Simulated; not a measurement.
# InTe (Pm-3m): further runs, part 2 of 2

Earlier steps stand in the parts before.

## Step 5: Single point, HSE06 form with a typed share of exact exchange

Input file input:

```
crystal:
  lattice:
    - [3.882356, 0.0, 0.0]
    - [0.0, 3.882356, 0.0]
    - [0.0, 0.0, 3.882356]
  atoms:
    - { symbol: Te, position: [0.5, 0.5, 0.5] }
    - { symbol: In, position: [0.0, 0.0, 0.0] }
hamiltonian:
  xc: { exchange: pbe, correlation: pbe, exx: { coeff: 0.25, omega: 0.3 } }
  pseudopotentials: { kind: paw }
kpoints:
  mp_grid: { grid: [4, 4, 4] }
scf:
  occupations: { method: fermi_dirac, width: 0.05 }
output:
  forces: true
  stress: true
  eigenvalues: true
```

It took 7.6 s on 1 × NVIDIA H100 80GB HBM3 with 2 threads of AMD EPYC 7R13 (Zen 3), shared host; peak memory 1.7 GiB.

It converged, with:

| Item | Value |
| --- | --- |
| Free energy | -12586.0970 eV |
| Pressure | -0.8 GPa |
| Band gap on the k mesh | none (metal or under the smearing width) |

Levels at points of the mesh, in eV from the Fermi level:
| k point | band 11 | band 12 | band 13 | band 14 | band 15 | band 16 | band 17 | band 18 |
| --- | --- | --- | --- | --- | --- | --- | --- | --- |
| (0.00, 0.00, 0.00) | -13.31 | -3.35 | -1.57 | -1.57 | -1.57 | 4.44 | 4.44 | 7.82 |
| (0.00, 0.00, -0.50) | -12.21 | -7.44 | -0.22 | -0.22 | 1.68 | 1.73 | 4.17 | 4.17 |
| (0.00, -0.50, -0.50) | -11.25 | -4.86 | -4.86 | -4.28 | 0.30 | 5.51 | 5.51 | 6.08 |
| (-0.50, -0.50, -0.50) | -10.75 | -3.03 | -3.03 | -3.03 | -2.45 | -0.01 | -0.01 | -0.01 |

Caveat: the k mesh is coarse (spacing up to 0.40 Å⁻¹), so the values aren't converged, least of all with exact exchange; the PAW data sets come from PBE, with cores solved anew for the run's functional, which leaves a small shift of forces and pressure; the thresholds are loose for stress.

## Step 6: Single point, HSE06 form with a typed share of exact exchange

input: that of step 5 with these lines changed.

```diff
@@ -9,3 +9,3 @@
 hamiltonian:
-  xc: { exchange: pbe, correlation: pbe, exx: { coeff: 0.25, omega: 0.3 } }
+  xc: { exchange: pbe, correlation: pbe, exx: { coeff: 0.25, omega: 0.4 } }
   pseudopotentials: { kind: paw }
```

Potentials or basis: built-in PAW.

What it wrote:

```text
Warning: output.stress: scf.convergence.dr2_threshold = 1e-7 eV (the SCF's general default) is looser than the 2e-10 eV advised for a printed stress (1e-10 eV for each atom of the cell: 2). What an SCF threshold leaves in a stress goes as its square root, and in the free energy as the threshold itself, and one threshold admits the most on a small cell: of the crystals measured, under no hybrid functional and no lock of the moments, on runs that ended without the residual-converged pass, on stresses that held no estimate of that error, the worst erred by over 100 MPa in a component at 1e-7 eV an atom and by under 5 at 1e-10. Set scf.convergence.dr2_threshold to 2e-10 eV or tighter. The threshold is an SCF's pass mark: one that does not reach it within its budget of iterations ends unconverged, or closes short of it on a stop that the run arms, and scf.convergence.dr2_threshold's page says what that costs each kind of run
[... 109 lines left out ...]
        0.000000       0.000000      -0.743614
  P = ⅓ Tr σ = -0.7436 GPa (-7.436 kbar)
--- Band table (eV; the first three rows and the last of 10) ---
  k-point 0: bands = ["-29.5141", "-29.5141", "-29.5094", "-29.5094", "-29.5094", "-6.6455", "-6.6455", "-6.5635", "-6.5635", "-6.5635", "-3.6242", "6.1861", "7.9826", "7.9826", "7.9826", "13.8539", "13.8539", "17.1648", "17.1648"]
  k-point 1: bands = ["-29.5140", "-29.5109", "-29.5102", "-29.5102", "-29.5092", "-6.6429", "-6.6068", "-6.5809", "-6.5809", "-6.5623", "-3.1735", "3.9136", "8.5225", "8.5225", "9.1012", "14.1414", "14.3574", "15.2898", "15.2898"]
  k-point 2: bands = ["-29.5139", "-29.5110", "-29.5110", "-29.5091", "-29.5078", "-6.6402", "-6.5981", "-6.5981", "-6.5684", "-6.5612", "-2.5491", "2.2270", "9.2953", "9.2953", "11.1183", "11.1550", "13.5780", "13.5780", "15.3485"]
  k-point 9: bands = ["-29.5125", "-29.5125", "-29.5125", "-29.5044", "-29.5044", "-6.6389", "-6.6389", "-6.6389", "-6.5148", "-6.5148", "-1.1231", "6.5331", "6.5331", "6.5331", "7.0961", "9.4497", "9.4497", "9.4497", "24.8315"]
```

It took 7.7 s on 1 × NVIDIA H100 80GB HBM3 with 2 threads of AMD EPYC 7R13 (Zen 3), shared host; peak memory 1.7 GiB.

What came out:

```
Free energy            : -12586.0585 eV
Pressure               : -0.7 GPa
Band gap on the k mesh : none (metal or under the smearing width)
```

Levels at points of the mesh, in eV from the Fermi level:
| k point | band 12 | band 13 | band 14 | band 15 | band 16 | band 17 |
| --- | --- | --- | --- | --- | --- | --- |
| (0.00, 0.00, 0.00) | -3.31 | -1.51 | -1.51 | -1.51 | 4.36 | 4.36 |
| (0.00, 0.00, -0.50) | -7.26 | -0.20 | -0.20 | 1.63 | 1.66 | 4.09 |
| (0.00, -0.50, -0.50) | -4.74 | -4.74 | -4.19 | 0.30 | 5.39 | 5.39 |
| (-0.50, -0.50, -0.50) | -2.96 | -2.96 | -2.96 | -2.40 | -0.04 | -0.04 |

Caveat: the k mesh is coarse (spacing up to 0.40 Å⁻¹), so the values aren't converged, least of all with exact exchange; the PAW data sets come from PBE, with cores solved anew for the run's functional, which leaves a small shift of forces and pressure; the thresholds are loose for stress. Spin-orbit coupling is left out, which matters for the levels of Te.

## Step 7: Single point, HSE06 form with a typed share of exact exchange

input: that of step 6 with these lines changed.

```diff
@@ -9,3 +9,3 @@
 hamiltonian:
-  xc: { exchange: pbe, correlation: pbe, exx: { coeff: 0.25, omega: 0.4 } }
+  xc: { exchange: pbe, correlation: pbe, exx: { coeff: 0.25, omega: 0.6 } }
   pseudopotentials: { kind: paw }
@@ -19 +19,5 @@
   eigenvalues: true
+  write_density: true
+  write_potential: true
+  elf: true
+  volumetric_format: npy
```

Run time: 7.7 s. Hardware: 1 × NVIDIA H100 80GB HBM3 with 2 threads of AMD EPYC 7R13 (Zen 3), shared host; peak memory 1.7 GiB.

The run converged. Its results:

```yaml
Free_energy: -12585.8922 eV
Pressure: -0.5 GPa
Band_gap_on_the_k_mesh: none (metal or under the smearing width)
```

Levels at points of the mesh, in eV from the Fermi level:
| k point | band 12 | band 13 | band 14 | band 15 | band 16 | band 17 |
| --- | --- | --- | --- | --- | --- | --- |
| (0.00, 0.00, 0.00) | -3.27 | -1.45 | -1.45 | -1.45 | 4.25 | 4.25 |
| (0.00, 0.00, -0.50) | -7.03 | -0.18 | -0.18 | 1.55 | 1.57 | 3.97 |
| (0.00, -0.50, -0.50) | -4.60 | -4.60 | -4.09 | 0.29 | 5.22 | 5.22 |
| (-0.50, -0.50, -0.50) | -2.87 | -2.87 | -2.87 | -2.36 | -0.08 | -0.08 |

Caveat: the k mesh is coarse (spacing up to 0.40 Å⁻¹), so the values aren't converged, least of all with exact exchange; the PAW data sets come from PBE, with cores solved anew for the run's functional, which leaves a small shift of forces and pressure; the thresholds are loose for stress. The run has no spin-orbit coupling, so splittings on Te are missing.

## Step 8: Overview

```csv
screening (1/Å),gap on the mesh (eV),pressure (GPa)
0.1,none,-0.7
0.15,none,-0.7
0.2,none,-0.8
0.3,none,-0.8
0.4,none,-0.7
0.6,none,-0.5
```

Alike in all rows: task single point; level HSE06 form with a typed share of exact exchange; potentials or basis built-in PAW; no spin polarisation; cell as given; k mesh 4 × 4 × 4; cutoff (eV) 420; smearing fermi-dirac 0.05 eV; the mesh is coarse, so values aren't converged.

Caveats: all runs use coarse meshes; the PAW data sets come from PBE, with cores solved anew for the run's functional, which leaves a small shift of forces and pressure; the thresholds are loose for stress.

Total energies depend on the potentials used, so only differences within one code and one set of settings carry meaning.
